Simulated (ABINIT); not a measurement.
# InP (P6_3mc) in ABINIT: notebook, part 2 of 2

ABINIT 10.8.3 (patched build).

**3. Single point, RPBE**

run.abi

```
pp_dirpath "./"
pseudos "In.GGA_PBE-JTH.xml, P.GGA_PBE-JTH.xml"

acell 7.8765875919 7.8765875918 12.9257079275
rprim
     1.0000000000     0.0000000000     0.0000000000
    -0.5000000000     0.8660254038     0.0000000000
     0.0000000000     0.0000000000     1.0000000000
ntypat 2
znucl 49 15
natom 4
typat 1 1 2 2
xred
     0.3333333333     0.6666666667     0.0001962500
     0.6666666667     0.3333333333     0.5001962500
     0.3333333333     0.6666666667     0.3748047500
     0.6666666667     0.3333333333     0.8748047500

ecut 26.0
pawecutdg 48.0
pawxcdev 0

kptopt 1
ngkpt 7 7 4
nshiftk 1
shiftk 0.0 0.0 0.0

ixc 15

nband 22
occopt 3
tsmear 0.05 eV

nstep 100
tolvrs 1.0e-9

iomode 3
prtwf 0
prtden 0
prteig 0
prtebands 0
prtvol 2
```

Potentials or basis: JTH PAW PBE v2.0.

Run with:

```console
> abinit run.abi > log 2>&1
```

run.abo:

```text
.Version 10.8.3 of ABINIT
 Symmetries : space group P6_3 m c (#186); Bravais hP (primitive hexag.)
================================================================================
 Values of the parameters that define the memory need of the present run
     intxc =       0    ionmov =       0      iscf =      17    lmnmax =      18
     lnmax =       6     mgfft =      60  mpssoang =       3    mqgrid =    4032
     natom =       4  nloc_mem =       2    nspden =       1   nspinor =       1
    nsppol =       1      nsym =      12    n1xccc =       1    ntypat =       2
    occopt =       3   xclevel =       2
       mpw =        4429          nfft =       96000          nkpt =          24
 PAW method is used; the additional fine FFT grid is defined by:
   mgfftf=        90    nfftf =    225000
================================================================================
================================================================================

--------------------------------------------------------------------------------
------------- Echo of variables that govern the present computation ------------
--------------------------------------------------------------------------------
 -outvars: echo values of preprocessed input variables --------
            acell      7.8765875919E+00  7.8765875918E+00  1.2925707927E+01 Bohr
              amu      1.14820000E+02  3.09737620E+01
             ecut      2.60000000E+01 Hartree
              ixc          15
         kptrlatt        7    0    0      0    7    0      0    0    4
          kptrlen      5.17028317E+01
            natom           4
            nband          22
            ngfft          40      40      60
          ngfftdg          50      50      90
             nkpt          24
            nstep         100
             nsym          12
           ntypat           2
           occopt           3
        pawecutdg      4.80000000E+01 Hartree
         pawxcdev           0
           prtden           0
        prtebands           0
           prteig           0
           prtvol           2
            prtwf           0
            rprim      1.0000000000E+00  0.0000000000E+00  0.0000000000E+00
                      -5.0000000000E-01  8.6602540380E-01  0.0000000000E+00
                       0.0000000000E+00  0.0000000000E+00  1.0000000000E+00
          spgroup         186
           tolvrs      1.00000000E-09
           tsmear      1.83746611E-03 Hartree
[... 471 lines left out ...]
)     Minimum=   -1.6809E-02  at reduced coord.    0.3200    0.6600    0.3778
)Next minimum=   -1.6809E-02  at reduced coord.    0.3400    0.6600    0.3778
   Integrated=    3.6000E+01

--- !EnergyTerms
iteration_state     : {dtset: 1, }
comment             : Components of total free energy in Hartree
kinetic             :  3.29504736965099E+01
hartree             :  4.81877784287633E+01
xc                  : -1.96603477336122E+01
Ewald energy        : -8.89734516014003E+01
psp_core            :  2.70501545682208E+00
local_psp           : -1.30675122978067E+02
PAW spherical_terms :  2.61417202998320E+01
internal            : -1.29323934431152E+02
'-kT*entropy'       : -2.28851218797441E-07
total_energy        : -1.29323934660003E+02
total_energy_eV     : -3.51908353688336E+03
...

--- !EnergyTermsDC
iteration_state     : {dtset: 1, }
comment             : '"Double-counting" decomposition of free energy'
band_energy         : -6.99673864731459E+00
Ewald energy        : -8.89734516014003E+01
psp_core            :  2.70501545682208E+00
xc_dc               : -5.36284108246479E+01
PAW spherical_terms :  1.75696504328049E+01
internal            : -1.29323935183736E+02
'-kT*entropy'       : -2.28851218797441E-07
total_energy_dc     : -1.29323935412587E+02
total_energy_dc_eV  : -3.51908355736221E+03
...

--- !EnergyTermsWithPAWCore
iteration_state     : {dtset: 1, }
comment             : 'Components of total free energy, including PAW core contributions'
Total energy        : -1.24485347043708E+04
Total energy DC     : -1.24485347051233E+04
Total energy (eV)   : -3.38741886037131E+05
Total energy DC (eV): -3.38741886057610E+05
...

 Cartesian components of stress tensor (hartree/bohr^3)
  sigma(1 1)= -1.08538509E-04  sigma(3 2)=  0.00000000E+00
  sigma(2 2)= -1.08538510E-04  sigma(3 1)=  0.00000000E+00
  sigma(3 3)= -1.07606287E-04  sigma(2 1)= -2.77542902E-14

-Cartesian components of stress tensor (GPa)         [Pressure=  3.1842E+00 GPa]
- sigma(1 1)= -3.19331320E+00  sigma(3 2)=  0.00000000E+00
- sigma(2 2)= -3.19331320E+00  sigma(3 1)=  0.00000000E+00
- sigma(3 3)= -3.16588626E+00  sigma(2 1)= -8.16559409E-10

== END DATASET(S) ==============================================================
================================================================================

 -outvars: echo values of variables after computation  --------
            acell      7.8765875919E+00  7.8765875918E+00  1.2925707927E+01 Bohr
           etotal     -1.2932393541E+02
            fcart     -1.7092714273E-29  6.4145140715E-28  3.7163334748E-05
                      -1.7092714273E-29 -6.2171444077E-28  3.7163334748E-05
                      -8.5463571367E-29  3.6513387791E-28 -3.7163334748E-05
                       1.1964899991E-28 -3.8487084429E-28 -3.7163334748E-05
            rprim      1.0000000000E+00  0.0000000000E+00  0.0000000000E+00
                      -5.0000000000E-01  8.6602540380E-01  0.0000000000E+00
                       0.0000000000E+00  0.0000000000E+00  1.0000000000E+00
           strten     -1.0853850948E-04 -1.0853850952E-04 -1.0760628667E-04
                       0.0000000000E+00  0.0000000000E+00 -2.7754290179E-14
           xangst      1.7638858600E-11  2.4064598061E+00  1.3423480503E-03
                       2.0840553253E+00  1.2032299030E+00  3.4213373807E+00
                       1.7638858600E-11  2.4064598061E+00  2.5636607665E+00
                       2.0840553253E+00  1.2032299030E+00  5.9836557991E+00
             xred      3.3333333333E-01  6.6666666667E-01  1.9625000000E-04
                       6.6666666667E-01  3.3333333333E-01  5.0019625000E-01
                       3.3333333333E-01  6.6666666667E-01  3.7480475000E-01
                       6.6666666667E-01  3.3333333333E-01  8.7480475000E-01
 Calculation completed.
```

What came out:

```
Free energy                                           : -3519.0836 eV
Pressure                                              : 3.2 GPa
Band gap on the k mesh                                : 0.77 eV, direct
Valence electrons inside the program's atomic spheres : In 11.21; P 1.56
```

Caveat: the PAW data sets were made with another functional, which shifts forces and pressure a little; spin-orbit coupling is left out, which moves the levels of the heavy elements.

**4. Single point, BLYP**

run.abi: that of step 3 with these lines changed.

```diff
@@ -27,3 +27,3 @@
 
-ixc 15
+ixc -106131
```

Run with:

```console
> abinit run.abi > log 2>&1
```

Results (log left out):

```
Free energy                                           : -3515.8009 eV
Pressure                                              : 4.8 GPa
Largest force                                         : 0.011 eV/Å
Band gap on the k mesh                                : 0.52 eV, direct
Valence electrons inside the program's atomic spheres : In 11.24; P 1.59
```

Forces in eV/Å, atoms in the order of the input:
```
In   0.000  0.000  0.011
In   0.000  0.000  0.011
P    0.000  0.000 -0.011
P    0.000  0.000 -0.011
```

Stress tensor (GPa, compression positive):
```
4.76 0.00 0.00
0.00 4.76 0.00
0.00 0.00 4.91
```

Levels at points of the mesh, in eV from the valence-band top:
| k point | band 15 | band 16 | band 17 | band 18 | band 19 | band 20 | band 21 | band 22 |
| --- | --- | --- | --- | --- | --- | --- | --- | --- |
| (0.00, 0.00, 0.00) | -1.00 | -0.10 | 0.00 | 0.00 | 0.52 | 1.17 | 3.96 | 4.23 |
| (0.00, 0.00, 0.50) | -0.55 | -0.55 | -0.55 | -0.55 | 1.71 | 1.71 | 4.57 | 4.57 |

Caveat: the PAW data sets were made with another functional, which shifts forces and pressure a little; spin-orbit coupling is left out, which moves the levels of the heavy elements.

**5. Single point, AM05**

run.abi: that of step 4 with these lines changed.

```diff
@@ -27,3 +27,3 @@
 
-ixc -106131
+ixc -120135
```

Run with:

```console
> abinit run.abi > log 2>&1
```

The run converged. Its results:

| Item | Value |
| --- | --- |
| Free energy | -3520.6275 eV |
| Pressure | -0.9 GPa |
| Largest force | 0.005 eV/Å |
| Band gap on the k mesh | 0.63 eV, direct |
| Valence electrons inside the program's atomic spheres | In 11.23; P 1.56 |

Forces in eV/Å, atoms in the order of the input:
```
In   0.000  0.000 -0.005
In   0.000  0.000 -0.005
P    0.000  0.000  0.005
P    0.000  0.000  0.005
```

Levels at points of the mesh, in eV from the valence-band top:
```
           k point  band 15  band 16  band 17  band 18  band 19  band 20  band 21  band 22
(0.00, 0.00, 0.00)    -1.02    -0.10     0.00     0.00     0.63     1.15     3.90     4.18
(0.00, 0.00, 0.50)    -0.56    -0.56    -0.56    -0.56     1.72     1.72     4.50     4.50
```

Caveat: the PAW data sets were made with another functional, which shifts forces and pressure a little; spin-orbit coupling is left out, which moves the levels of the heavy elements.

**6. Summary**

| level | gap on the mesh (eV) | pressure (GPa) | largest force (eV/Å) |
| --- | --- | --- | --- |
| PBEsol | 0.54 | -1.2 | - |
| RPBE | 0.77 | 3.2 | - |
| BLYP | 0.52 | 4.8 | 0.01 |
| AM05 | 0.63 | -0.9 | 0.01 |

Alike in all rows: task single point; potentials or basis JTH PAW PBE v2.0; no spin polarisation; cell as given; k mesh 7 × 7 × 4; cutoff (eV) 707; smearing fermi-dirac 0.05 eV.

On the cell as given the gap runs from 0.52 eV (BLYP) to 0.77 eV (RPBE). The pressure there spans -1.2 GPa (PBEsol) to 4.8 GPa (BLYP); a positive pressure means that this level wants a larger cell, a negative one a smaller.

Caveats: the PAW data sets were made with another functional, which shifts forces and pressure a little; spin-orbit coupling is left out, which moves the levels of the heavy elements.

Total energies depend on the potentials used, so only differences within one code and one set of settings carry meaning.
